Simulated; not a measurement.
## A point defect in BP

These are results of DFT PBE, scalar-relativistic, plane waves, PAW, not measurements. Settings: 420 eV cutoff, 2×2×2 k-mesh, shifted by half a step, Gaussian smearing of 0.01 eV, collinear spin in charge 0 alone.

Host crystal, relaxed:

```xyz
4
Lattice="3.1997 0.0000 0.0000 -1.5999 2.7711 0.0000 0.0000 0.0000 5.3056" Properties=species:S:1:pos:R:3 pbc="T T T"
B     1.5999    0.9237    2.6548
B     0.0000    1.8474    0.0020
P     1.5999    0.9237    4.6404
P     0.0000    1.8474    1.9876
```

Supercell of 48 atoms, rows in host cell vectors: 0 -2 -1; -2 0 -1; 2 2 -1. Atoms relax at the host's cell, keeping the symmetry that the supercell leaves at the site. The cell is small, so energies carry finite-size errors of tenths of an eV. The host's Kohn–Sham gap is 1.08 eV. Atoms are taken from and returned to the elements' standard states. Charged cells are corrected for image charges with the computed static dielectric tensor (mean 9.2) and aligned with the host's potential at far atoms (alignment terms reach 0.07 eV). No band-filling term is added, and the Fermi level counts from the host's valence band top.

The defect is an interstitial at (0.000, 0.000, 0.208) of the host cell.

| charge | E_f at the valence band top (eV) | over the neutral state (eV) | moment (μB) | largest move (Å) | atoms near the site |
| --- | --- | --- | --- | --- | --- |
| +1 | 3.01 | 0.37 | 0.00 | 1.29 | 3 B at 1.87 Å, 3 P at 1.93 Å |
| 0 | 2.64 | 0.00 | 1.00 | 0.02 | 3 P at 2.04 Å, 3 B at 2.15 Å, 3 B at 2.43 Å |
| -1 | 2.89 | 0.25 | 0.00 | 0.07 | 3 P at 1.96 Å, 3 B at 2.19 Å, 3 B at 2.39 Å |

Among the charges computed the stable one is 0 at the valence band top, changing to -1 at 0.25 eV. Other sites of the defect weren't tried.

(1) Which element is it? Judge by the nearest distance in charge 0 and covalent radii.
A. Ba
B. Sr
C. H
D. Cs
E. Hf

Answers

(1) C. The nearest neighbour is P at 2.04 Å, and the summed covalent radii with P are 3.22 Å for Ba, 3.51 Å for Cs, 1.38 Å for H, 2.82 Å for Hf, 3.02 Å for Sr, so H fits best. Bonds can miss such sums by a tenth of an ångström or more.

Run times: 7 of the runs behind this (inputs of 2 to 49 atoms) needed 0.82 s to 2.1 min of wall time each (median 6.1 s), on 1 to 8 threads of Arm Neoverse V1 (where recorded). Among them: PBE single point (48 atoms), 6.1 s on 4 threads; PBE relaxation (3 runs, 49 atoms), 47 s to 2.1 min each on 4 threads. Launch command of the longest: `dft run input.yaml --threads 4 --pin off --max-ram 6144MiB --backend cpu --events-out ev --progress --plain --runs-dir out`. The times give a sense of scale, and aren't a controlled comparison. Some machines were shared, and the program was a development build.
